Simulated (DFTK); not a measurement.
Write the native input for DFTK 0.8.2 that does the following.

| Property | Result |
| --- | --- |
| Task | single point |
| Functional | PBE |
| Potentials or basis | SPMS 1.0 (PBE) |
| Cutoff | 1225 eV |
| k mesh | 10 × 10 × 9 |
| Occupations | fermi-dirac, width 0.05 eV |
| Spin | collinear spin, ferromagnetic start |
| Starting moments | [3.0, 0.0, 0.0] μB |
| Valence electrons | B 3, Cr 14 |
| SCF tolerance on the density | 1e-06 |

Crystal: CrB2.

```
Cr B
1.0
     2.97000    0.00000    0.00000
    -1.48500    2.57210    0.00000
     0.00000    0.00000    3.07000
Cr B
1 2
Cartesian
  0.0000 0.0000 0.0000
  1.4850 0.8574 1.5350
  0.0000 1.7147 1.5350
```

One way to write it, as run:

run.jl

```julia
using DFTK
using PseudoPotentialData
using Unitful, UnitfulAtomic
using LinearAlgebra, Printf
include("save.jl")
disable_threading()

# lattice vectors are the columns
lattice = austrip(1u"Å") * [          2.97         -1.485            0.0;
                      0.0   2.5720954492            0.0;
                      0.0            0.0           3.07]
symbols   = [:Cr, :B, :B]
positions = [[0.0, 0.0, 0.0],
             [0.6666666667, 0.3333333333, 0.5],
             [0.3333333333, 0.6666666667, 0.5]]
pseudopotentials = Dict(:B => "B.upf", :Cr => "Cr.upf")
elements = Dict(s => ElementPsp(s, pseudopotentials; rcut=10.0) for s in unique(symbols))
atoms    = [elements[s] for s in symbols]
magnetic_moments = [3.0, 0.0, 0.0]

build_model(lattice, positions; symmetries=true) =
    model_DFT(lattice, atoms, positions;
              functionals=PBE(),
              magnetic_moments,
              spin_polarization=:collinear,
              temperature=austrip(0.05u"eV"),
              smearing=Smearing.FermiDirac(),
              symmetries)
Ecut  = 45.0  # hartree
kgrid = [10, 10, 9]
tol   = 1e-6
to_GPa = ustrip(uconvert(u"GPa", 1u"hartree/bohr^3"))

model = build_model(lattice, positions)
basis = PlaneWaveBasis(model; Ecut, kgrid)
display(basis)
scfres = self_consistent_field(basis;
                               tol,
                               ρ=guess_density(basis, magnetic_moments),
                               nbandsalg=AdaptiveBands(model; n_bands_converge=16))
display(scfres.energies)
@printf "Fermi level: %.6f eV\n" ustrip(auconvert(u"eV", something(scfres.εF, NaN)))
forces = compute_forces_cart(scfres)
println("Forces (eV/Å)")
for (s, f) in zip(symbols, forces)
    @printf "%-3s %12.6f %12.6f %12.6f\n" s ustrip.(auconvert.(u"eV/Å", f))...
end
stress = compute_stresses_cart(scfres)
println("Stress (GPa)")
display(round.(stress * to_GPa; digits=4))
@printf "Total moment: %.4f μB\n" sum(spin_density(scfres.ρ)) * scfres.basis.dvol
println("Levels at the first k-point (eV): ", round.(ustrip.(auconvert.(u"eV", scfres.eigenvalues[1][1:scfres.n_bands_converge])); digits=4))
save_scf!(scfres; forces, stress)
```

Potentials or basis: SPMS 1.0 (PBE).

Command:

```sh
$ julia --threads=1 run.jl  # save.jl only writes the numbers to a file and isn't shown; printed stress counts tension as positive; times include loading and compiling
```

Results of the run:

```yaml
Pressure: -2.1 GPa
Band_gap_on_the_k_mesh: none (metal or under the smearing width)
Net_moment: 1.51 μB per cell
Absolute_moment: 1.65 μB per cell
Site_moments: Cr +1.55; B -0.02 μB
```

Caveat: a cell with one magnetic atom can't hold antiferromagnetic order, which such compounds often take.

Wall time 3.9 min on 1 thread of Intel(R) Xeon(R) 6975P-C (Granite Rapids), with other jobs on the host, peak memory 2.2 GiB.
